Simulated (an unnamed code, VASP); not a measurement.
# BP in VASP and in the unnamed code

```
B P
1.0
     3.12332    0.00000    0.00000
    -1.56166    2.70487    0.00000
     0.00000    0.00000    5.45957
B P
2 2
Cartesian
  1.4621 0.9016 2.7324
  0.0996 1.8032 0.0026
  1.6668 0.9016 4.7745
  -0.1051 1.8032 2.0448
```

Change from the starting cell: mode 4 frozen in at -0.107 Å, strain +e along z and -e/2 along x and y +0.0350.

Alike in both runs: task single point; functional PBEsol; k mesh 12 × 12 × 6; occupations gaussian, width 0.05 eV; no spin polarisation.

|  | VASP | unnamed code |
| --- | --- | --- |
| version | VASP 6.6.1 | unnamed code |
| potentials or method | VASP PAW PBE potentials, release 64 (B, P) | scalar-relativistic, plane waves, PAW |
| plane-wave cutoff (eV) | 520 | 520 |
| valence electrons in the cell | 16 | 16 |

|  | VASP | unnamed code | unnamed code less VASP |
| --- | --- | --- | --- |
| gap on the k mesh at the Fermi level (eV) | 0.69 | 0.70 | +0.012 |
| least direct gap on the mesh (eV) | 2.07 | 2.08 | +0.009 |
| pressure (GPa) | 0.7 | 0.5 | -0.11 |
| largest component of the traceless stress (GPa) | 15.54 | 15.47 | -0.074 |
| rms of the force components (eV/Å) | 0.321 | 0.320 | -0.0005 |

Atom by atom the forces differ by 0.001 eV/Å (rms over components).

Caveats: the PAW data sets were made with another functional, which shifts forces and pressure a little (VASP). A k mesh can miss the band edges.

Cost of the runs:

- unnamed code: 19 s of wall time on 1 thread of an Intel Xeon Platinum 8488C (Sapphire Rapids), started by `dft run input.yaml --threads 1 --pin off --max-ram 2048MiB --backend cpu --events-out ev --progress --plain --runs-dir out`.

Each time is that of a single run on a shared host, so it is rough. A time includes anything else that the run computed. The unnamed code was a development build. These times show the scale of the cost.
